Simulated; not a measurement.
# HgS (F-43m): convergence with k mesh

Aim: find how far k mesh must go before the results for HgS settle, at r2SCAN. This setting moves, with any that are tied to it; all else stays.

All numbers are computed with an electronic-structure code; they aren't measurements. Logs are shortened: lines on timing, memory, paths and dates and some standing lists are left out, and cuts for length are marked.

## 1. The structure

The structure is cubic, space group F-43m (No. 216). Conventional cell: a = 5.852 Å, b = 5.852 Å, c = 5.852 Å, α = 90.00°, β = 90.00°, γ = 90.00°. Hg (site symmetry -43m) has 4 S at 2.53 Å as nearest neighbours. S (site symmetry -43m) is surrounded by 4 Hg at 2.53 Å.

Measurements of this composition are mostly on another form, of space group No. 152.

## 2. With k mesh 3 × 3 × 3

File input.yaml:

```yaml
crystal:
  lattice:
    - [0.0, 2.92585, 2.92585]
    - [2.92585, 0.0, 2.92585]
    - [2.92585, 2.92585, 0.0]
  atoms:
    - { symbol: Hg, position: [0.0, 0.0, 0.0] }
    - { symbol: S, position: [0.75, 0.75, 0.75] }
hamiltonian:
  xc: r2scan
  pseudopotentials: { kind: paw }
kpoints:
  mp_grid: { grid: [3, 3, 3] }
scf:
  occupations: { method: fermi_dirac, width: 0.05 }
output:
  forces: true
  stress: true
  eigenvalues: true
```

Potentials or basis: built-in PAW.

Launch:

```console
$ dft run input.yaml --threads 2 --pin off --max-ram 5632MiB --backend cpu --events-out ev --progress --plain --runs-dir out
```

The log of the run:

```text
Warning: RAYON_NUM_THREADS=2 ignored (pool sized by the plan → 2); use --threads N
Engine: dft, x86_64-unknown-linux-gnu
Pseudopotentials: kind: paw
Pseudopotential: Hg, paw, valence charge 20, recommended cutoff 500 eV (meta_gga), Hg.paw
Pseudopotential: S, paw, valence charge 6, recommended cutoff 500 eV (meta_gga), S.paw
Functional definition: r2SCAN
  parameter k0 = 0.174
  parameter k1 = 0.065
  parameter a1 = 4.9479
  exchange = r2scan_x(k0 = k0, k1 = k1, a1 = a1)
  correlation = r2scan_c
Crystal: 2 atoms, lattice volume = 50.094 Å³
Basis set: ecut = 500 eV, 1243 PW (Γ), exchange–correlation on 128×128×128 points (64 copies of the dense FFT grid, shifted against one another)
Bands: 17, of which v1, the nominal top of the filled ones, is band 13 counted from 1 (12 counted from 0)
Symmetry: 24 space group operations
Space group: F-43m (ITA 216), of the structure as read, at distance tolerance 3.7e-5 Å
k-points: 4 of 27 (time reversal used)
Non-local potential: Hg, projectors of the file, l = 0: 3, l = 1: 2, l = 2: 2, l = 3: 1
Non-local potential: S, projectors of the file, l = 0: 2, l = 1: 2, l = 2: 2
PAW form: soft (Blöchl's): semilocal exchange-correlation on the pseudo side does not see the compensation charge
PAW frozen core: Hg, regenerated for the run's functional (the file was generated under x = pbe(κ = 0.804, μ = 0.2195149727645171), c = pbe(β = 0.06672455060314922))
PAW frozen core: S, regenerated for the run's functional (the file was generated under x = pbe(κ = 0.804, μ = 0.2195149727645171), c = pbe(β = 0.06672455060314922))
PAW one-centre angular grid: Hg, 590 points (default); XC on 160 Gauss nodes
PAW one-centre angular grid: S, 302 points (default); XC on 160 Gauss nodes
Initial density: superposition of atomic densities (neutral atoms: chi_scale 0, normalization atom), corrected by the library's trained network
Initial wavefunctions: pseudopotential atomic-orbital guess
Functional: x = r2scan, c = r2scan; τ floored in thin density (d = 2e-4 eV/Å³)
SCF iter   1: F=—  HF=-14733.829680 eV  |F-HF|=—  |Δ(HF+E_count)|=         —  Δρ=7.19e-3  dr2=1.54e-2  dr2_τ=2.69e-2  ethr=1.77e-3  ⟨swp⟩=6.2  Hψ=362  notcnv=0
preconditioner: auto → LDOS  [insulator: Δε(μ)=1.831 eV  Ē_g=12.246 eV  σ=0.050 eV  W_gap=0.67  n_scr=14 (ndim 8)  ℏωp=22.3 eV  f_vac=0.123  D(μ)=1.00/eV (n_scr^D=8)  ε∞_Penn≈4.3  β→1.0]
SCF iter   2: F=—  HF=-14733.836928 eV  |F-HF|=—  |Δ(HF+E_count)|=   7.25e-3  Δρ=2.28e-3  dr2=1.96e-3  dr2_τ=6.20e-4  ethr=5.93e-5  ⟨swp⟩=2.2  Hψ=153  notcnv=0
SCF iter   3: F=—  HF=-14733.836410 eV  |F-HF|=—  |Δ(HF+E_count)|=   5.18e-4  Δρ=6.56e-4  dr2=1.79e-4  dr2_τ=1.73e-5  ethr=7.52e-6  ⟨swp⟩=2.0  Hψ=117  notcnv=0
SCF iter   4: F=—  HF=-14733.836348 eV  |F-HF|=—  |Δ(HF+E_count)|=   6.20e-5  Δρ=1.16e-4  dr2=5.80e-6  dr2_τ=3.92e-7  ethr=6.89e-7  ⟨swp⟩=2.0  Hψ=101  notcnv=0
SCF iter   5: F=—  HF=-14733.836349 eV  |F-HF|=—  |Δ(HF+E_count)|=   1.17e-6  Δρ=1.72e-5  dr2=1.39e-7  dr2_τ=5.26e-9  ethr=2.23e-8  ⟨swp⟩=2.8  Hψ=134  notcnv=0
SCF iter   6: F=-14733.836349 eV  HF=-14733.836349 eV  |F-HF|=4.73e-10  |Δ(HF+E_count)|=   4.06e-8  Δρ=1.00e-6  dr2=5.99e-10  dr2_τ=4.07e-11  ethr=3.85e-10  ⟨swp⟩=4.8  Hψ=269  notcnv=0
SCF 1 converged in 6 iterations: F = -14733.836349 eV  dr2 = 5.99e-10
SCF converged after 6 iterations
Free energy (F): -14733.836349 eV
Harris-Foulkes:  -14733.836349 eV  (|F-HF|=4.73e-10)
Internal energy: -14733.829066 eV  (E = F + TS)
E sigma→0 (E₀):  -14733.832707 eV
Entropy (-TS):   -0.007283 eV (-3.642 meV/atom)
Fermi energy:    8.160350 eV
--- Per-component energies (eV) ---
  E_band       = -518.309497
  E_kinetic    = 709.777534
  E_local      = -3432.687664  (includes V_loc(G=0)·N_el)
  E_nonlocal   = 103.252280
  E_hartree    = 1462.093917
  E_xc         = -299.145991
  E_vxc        = -383.247339  (∫ρ·V_xc dr)
  E_paw        = -10580.523725  (= ΣΔE_a)
  E_vpaw       = -464.003891  (= ΣTr[D̂ρ^β])
  E_aug_tail   = 0.000396  (compensation charges beyond the density's cutoff)
  E_vtau       = 24.412960  (kinetic-family band-sum trace: ∫τ·v_τ [+ j·A + Jᵃ·Aᵃ] dr)
  E_ewald      = -2696.337119
  E_core_change = -0.258694  (= ΣΔE_core)
  E_smearing   = -0.007283  (= −TS)
  E_closure    = -0.000000  (closes the sum)
  Σ components = -14733.836349   (vs F -14733.836349, Δ=0.00e0)
--- Forces (eV/Å), atoms counted from 1 ---
  atom   1  Hg    -0.00000000     0.00000000     0.00000000
  atom   2  S      0.00000000    -0.00000000     0.00000000
  max |Σ_I F_I| component: 3.79e-16 eV/Å
--- Stress (GPa, compression-positive) ---
        3.526145       0.000000      -0.000000
        0.000000       3.526145       0.000000
       -0.000000       0.000000       3.526145
  P = ⅓ Tr σ = 3.5261 GPa (35.261 kbar)
--- Band table (eV) ---
  k-point 0: bands = ["-108.4807", "-56.3446", "-56.3446", "-56.3446", "-5.7052", "0.6887", "0.6887", "0.6887", "1.6369", "1.6369", "7.9402", "8.1248", "8.1248", "8.1248", "14.5318", "14.5318", "14.5318"]
  k-point 1: bands = ["-108.4808", "-56.3453", "-56.3447", "-56.3447", "-5.2925", "0.8642", "0.8642", "1.1599", "1.6675", "1.6675", "4.0752", "7.3568", "7.3568", "9.9606", "14.5362", "15.2519", "15.2519"]
  k-point 2: bands = ["-108.4808", "-56.3453", "-56.3449", "-56.3449", "-5.1540", "0.8013", "1.1410", "1.1410", "1.6289", "1.7576", "4.3778", "6.2719", "6.2719", "11.4021", "12.0370", "16.6280", "17.2330"]
  k-point 3: bands = ["-108.4808", "-56.3453", "-56.3452", "-56.3449", "-5.0107", "0.9760", "1.1462", "1.5363", "1.6756", "2.1245", "3.0135", "5.1307", "6.4696", "11.7092", "13.5761", "16.1131", "16.5763"]
```

Wall time 2.6 s (2 threads of Intel Xeon at 2.50GHz (Skylake/Cascade Lake), shared host); peak memory 0.45 GiB.

What came out:

```yaml
Free_energy: -14733.8363 eV
Pressure: 3.5 GPa
Band_gap_on_the_k_mesh: none (metal or under the smearing width)
```

## 3. With k mesh 4 × 4 × 4

input.yaml, as its differences from that of step 2:

```diff
@@ -12,3 +12,3 @@
 kpoints:
-  mp_grid: { grid: [3, 3, 3] }
+  mp_grid: { grid: [4, 4, 4] }
 scf:
```

Potentials or basis: built-in PAW.

Launch:

```console
$ dft run input.yaml --threads 2 --pin off --max-ram 5632MiB --backend cpu --events-out ev --progress --plain --runs-dir out
```

Run time: 2.9 s. Hardware: 2 threads of Intel Xeon at 2.50GHz (Skylake/Cascade Lake), shared host; peak memory 0.45 GiB.

What came out:

- Free energy: -14733.9898 eV
- Pressure: 2.8 GPa
- Band gap on the k mesh: none (metal or under the smearing width)

## 4. With k mesh 5 × 5 × 5

input.yaml, as its differences from that of step 3:

```diff
@@ -12,3 +12,3 @@
 kpoints:
-  mp_grid: { grid: [4, 4, 4] }
+  mp_grid: { grid: [5, 5, 5] }
 scf:
```

Launch:

```console
$ dft run input.yaml --threads 2 --pin off --max-ram 5632MiB --backend cpu --events-out ev --progress --plain --runs-dir out
```

Run time: 3 s. Hardware: 2 threads of Intel Xeon at 2.50GHz (Skylake/Cascade Lake), shared host; peak memory 0.45 GiB.

What came out:

```
Free energy            : -14734.0258 eV
Pressure               : 2.6 GPa
Band gap on the k mesh : none (metal or under the smearing width)
```

## 5. With k mesh 6 × 6 × 6

input.yaml, as its differences from that of step 4:

```diff
@@ -12,3 +12,3 @@
 kpoints:
-  mp_grid: { grid: [5, 5, 5] }
+  mp_grid: { grid: [6, 6, 6] }
 scf:
```

Launch:

```console
$ dft run input.yaml --threads 2 --pin off --max-ram 5632MiB --backend cpu --events-out ev --progress --plain --runs-dir out
```

Wall time 3.7 s (2 threads of Intel Xeon at 2.50GHz (Skylake/Cascade Lake), shared host); peak memory 0.47 GiB.

What came out:

* Free energy: -14734.0359 eV
* Pressure: 2.6 GPa
* Band gap on the k mesh: none (metal or under the smearing width)

## 6. With k mesh 7 × 7 × 7

input.yaml, as its differences from that of step 5:

```diff
@@ -12,3 +12,3 @@
 kpoints:
-  mp_grid: { grid: [6, 6, 6] }
+  mp_grid: { grid: [7, 7, 7] }
 scf:
```

Potentials or basis: built-in PAW.

Launch:

```console
$ dft run input.yaml --threads 2 --pin off --max-ram 5632MiB --backend cpu --events-out ev --progress --plain --runs-dir out
```

It took 4.1 s on 2 threads of Intel Xeon at 2.50GHz (Skylake/Cascade Lake), shared host; peak memory 0.47 GiB.

It converged, with:

```yaml
Free_energy: -14734.0393 eV
Pressure: 2.5 GPa
Band_gap_on_the_k_mesh: none (metal or under the smearing width)
```

## 7. With k mesh 9 × 9 × 9

input.yaml, as its differences from that of step 6:

```diff
@@ -12,3 +12,3 @@
 kpoints:
-  mp_grid: { grid: [7, 7, 7] }
+  mp_grid: { grid: [9, 9, 9] }
 scf:
```

Launch:

```console
$ dft run input.yaml --threads 2 --pin off --max-ram 5632MiB --backend cpu --events-out ev --progress --plain --runs-dir out
```

Run time: 5.7 s. Hardware: 2 threads of Intel Xeon at 2.50GHz (Skylake/Cascade Lake), shared host; peak memory 0.5 GiB.

The run converged. Its results:

```yaml
Free_energy: -14734.0412 eV
Pressure: 2.5 GPa
Band_gap_on_the_k_mesh: none (metal or under the smearing width)
```

## 8. With k mesh 11 × 11 × 11

input.yaml, as its differences from that of step 7:

```diff
@@ -12,3 +12,3 @@
 kpoints:
-  mp_grid: { grid: [9, 9, 9] }
+  mp_grid: { grid: [11, 11, 11] }
 scf:
```

Launch:

```console
$ dft run input.yaml --threads 2 --pin off --max-ram 5632MiB --backend cpu --events-out ev --progress --plain --runs-dir out
```

Run time: 8.5 s. Hardware: 2 threads of Intel Xeon at 2.50GHz (Skylake/Cascade Lake), shared host; peak memory 0.53 GiB.

Results (log left out):

- Free energy: -14734.0416 eV
- Pressure: 2.5 GPa
- Band gap on the k mesh: none (metal or under the smearing width)

## 9. With k mesh 13 × 13 × 13

input.yaml, as its differences from that of step 8:

```diff
@@ -12,3 +12,3 @@
 kpoints:
-  mp_grid: { grid: [11, 11, 11] }
+  mp_grid: { grid: [13, 13, 13] }
 scf:
```

Potentials or basis: built-in PAW.

Launch:

```console
$ dft run input.yaml --threads 2 --pin off --max-ram 5632MiB --backend cpu --events-out ev --progress --plain --runs-dir out
```

Run time: 12 s. Hardware: 2 threads of Intel Xeon at 2.50GHz (Skylake/Cascade Lake), shared host; peak memory 0.56 GiB.

It converged, with:

```yaml
Free_energy: -14734.0417 eV
Pressure: 2.5 GPa
Band_gap_on_the_k_mesh: none (metal or under the smearing width)
```

## 10. Summary

| k mesh | energy less the tightest run, at zero smearing (meV/atom) | pressure (GPa) | SCF cycles | CPU time (s) | peak memory (GiB) |
| --- | --- | --- | --- | --- | --- |
| 3 × 3 × 3 | 104.43 | 3.53 | 6 | 4.3 | 0.45 |
| 4 × 4 × 4 | 26.65 | 2.82 | 6 | 5 | 0.45 |
| 5 × 5 × 5 | 8.31 | 2.62 | 6 | 5.2 | 0.45 |
| 6 × 6 × 6 | 3.09 | 2.55 | 6 | 6.5 | 0.47 |
| 7 × 7 × 7 | 1.32 | 2.53 | 6 | 7.5 | 0.47 |
| 9 × 9 × 9 | 0.31 | 2.52 | 6 | 10 | 0.5 |
| 11 × 11 × 11 | 0.08 | 2.51 | 6 | 16 | 0.53 |
| 13 × 13 × 13 | 0.00 | 2.51 | 6 | 23 | 0.56 |

Against the tightest run, the energy stays within 1 meV/atom from 9 × 9 × 9 on; the pressure stays within 0.1 GPa from 6 × 6 × 6 on. Meshes of other sizes hit other points, so gaps and Fermi surfaces needn't settle smoothly. The tightest run that finished is the yardstick and may itself not be fully converged.

Caveats: the PAW data sets come from PBE, with cores solved anew for the run's functional, which leaves a small shift of forces and pressure.
